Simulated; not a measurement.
A 12-atom cell of Li2CO3 (C2/c) from a materials database, relaxed with r2SCAN. Space group C2/c (No. 15), monoclinic; conventional cell a = 8.310 Å, b = 4.971 Å, c = 6.127 Å, β = 114.1°, 9.63 Å³ an atom. Around Li lie 4 O at 1.89–2.00 Å; around C lie 3 O at 1.27–1.29 Å; around O lie 1 C at 1.27 Å and 2 Li at 1.89 Å; around O lie 1 C at 1.29 Å and 3 Li at 1.94–2.00 Å.

```
Li C O
1.0
     4.15489   -2.48555   -0.01685
     4.15489    2.48555   -0.01685
    -2.47817    0.00000    5.60358
Li C O
4 2 6
Direct
  0.74936 0.64486 0.83695
  0.35514 0.25064 0.66305
  0.25064 0.35514 0.16305
  0.64486 0.74936 0.33695
  0.93414 0.06586 0.25000
  0.06586 0.93414 0.75000
  0.67811 0.32189 0.25000
  0.32189 0.67811 0.75000
  0.21156 0.08199 0.31366
  0.91801 0.78844 0.18634
  0.78844 0.91801 0.68634
  0.08199 0.21156 0.81366
```

3 runs of a plane-wave code on this cell differ in the functional (and in the settings that go with it). Levels are in eV from each run's valence top; v1 is the last filled band, c1 the first empty one.

Run A, mean stress 0.0 GPa (compression positive):
```
point     v2     v1    c1    c2
    Γ  -0.47  -0.14  5.85  6.49
    C  -0.25   0.00  6.45  6.87
   Y₂  -0.20  -0.02  6.31  6.71
```

Run B, mean stress -1.0 GPa (compression positive):
```
point     v2     v1    c1    c2
    Γ  -0.50  -0.14  8.00  8.54
    C  -0.26   0.00  8.67  9.12
   Y₂  -0.21  -0.02  8.52  8.93
```

Run C, mean stress -0.9 GPa (compression positive):
```
point     v2     v1    c1    c2
    Γ  -0.49  -0.14  7.21  7.78
    C  -0.26   0.00  7.87  8.32
   Y₂  -0.21  -0.02  7.72  8.13
```

Problem. Match the runs to r2SCAN, HSE06, PBE0.

Solution. A is r2SCAN, B is PBE0, C is HSE06. In order of the gap: r2SCAN 5.84, HSE06 7.20, PBE0 7.99 eV. The stress vanishes for r2SCAN, which relaxed the cell.

Spin-unpolarised throughout; all numbers are computed.

The stress of a hybrid is loosely converged in these runs.

The meshes of the hybrids are coarse, so their gaps aren't converged to the digits shown.

Wall time of the runs with 12 atoms in the input: r2SCAN single point, 8.9 s; PBE band structure, 10 s; r2SCAN relaxation, 16 s; PBE relaxation, 24 s; HSE06 single point, 54 s; PBE0 single point, 57 s. They ran on one NVIDIA H100 GPU, with 2 threads of AMD EPYC 7R13 (Zen 3). This isn't a like-for-like benchmark. The hosts were shared, so the times are rough. The program was a development build.
